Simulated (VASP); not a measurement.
Input of a VASP 6.6.1 run:

File INCAR:

```
SYSTEM = As2O3
ALGO = Normal
EDIFF = 1E-6
EDIFFG = -0.01
ENCUT = 600
IBRION = 2
ISIF = 3
ISMEAR = 0
KPAR = 4
LASPH = .True.
LCHARG = .False.
LREAL = .False.
LWAVE = .False.
NELM = 80
NSW = 90
PREC = Accurate
SIGMA = 0.03
```

The input KPOINTS:

```
k-points
0
Gamma
  4 4 4
  0 0 0
```

POSCAR

```
As2O3
1.0
    0.0000000000      5.5367150000      5.5367150000
    5.5367150000      0.0000000000      5.5367150000
    5.5367150000      5.5367150000      0.0000000000
As O
8 12
Direct
    0.3972100000      0.3972100000      0.3972100000
    0.4416300000      0.8527900000      0.8527900000
    0.3972100000      0.3972100000      0.8083700000
    0.8527900000      0.4416300000      0.8527900000
    0.8083700000      0.3972100000      0.3972100000
    0.8527900000      0.8527900000      0.8527900000
    0.3972100000      0.8083700000      0.3972100000
    0.8527900000      0.8527900000      0.4416300000
    0.9226000000      0.5774000000      0.5774000000
    0.3274000000      0.6726000000      0.3274000000
    0.5774000000      0.9226000000      0.9226000000
    0.6726000000      0.3274000000      0.6726000000
    0.5774000000      0.9226000000      0.5774000000
    0.3274000000      0.3274000000      0.6726000000
    0.9226000000      0.5774000000      0.9226000000
    0.6726000000      0.6726000000      0.3274000000
    0.3274000000      0.6726000000      0.6726000000
    0.5774000000      0.5774000000      0.9226000000
    0.6726000000      0.3274000000      0.3274000000
    0.9226000000      0.9226000000      0.5774000000
```

Potentials or basis: VASP PAW LDA potentials, release 64 (As, O).

Launch:

```bash
$ cat potpaw_LDA.64/As/POTCAR potpaw_LDA.64/O/POTCAR > POTCAR
$ mpirun -np 4 vasp_std > vasp.out
```

Question: What does it give for the space group after relaxing (to 0.05 Å)?

Answer: Fd-3m (No. 227).

Question: Predict the relaxed volume.

Answer: 14.59 Å³/atom.

Question: What does it give for the band gap on the k mesh?

Answer: 3.84 eV, indirect (least direct gap 4.03 eV).

Question: Predict the relaxed cell.

Answer: a = 7.446 Å, b = 7.446 Å, c = 7.446 Å, α = 60.00°, β = 60.00°, γ = 60.00°.

Forces on the atoms (eV/Å):
```
As   0.006  0.006  0.006
As  -0.006  0.006  0.006
As  -0.006 -0.006  0.006
As   0.006 -0.006  0.006
As   0.006 -0.006 -0.006
As  -0.006 -0.006 -0.006
As  -0.006  0.006 -0.006
As   0.006  0.006 -0.006
O   -0.010  0.000  0.000
O    0.000 -0.010  0.000
O    0.010  0.000  0.000
O    0.000  0.010  0.000
O    0.000 -0.010  0.000
O    0.000  0.000 -0.010
O    0.000  0.010  0.000
O    0.000  0.000  0.010
O    0.010  0.000  0.000
O    0.000  0.000 -0.010
O   -0.010  0.000  0.000
O    0.000  0.000  0.010
```

Caveat: the volume moved by -14 % from the deposited cell, more than functionals usually miss. As with any semilocal functional, this LDA gap is likely too small.

Timing: the LDA cell relaxation behind this (20 atoms in its input) took 13 min of wall time on 4 MPI ranks of Intel Xeon Platinum 8559C (Emerald Rapids). The host was shared with other jobs, which can slow a run.
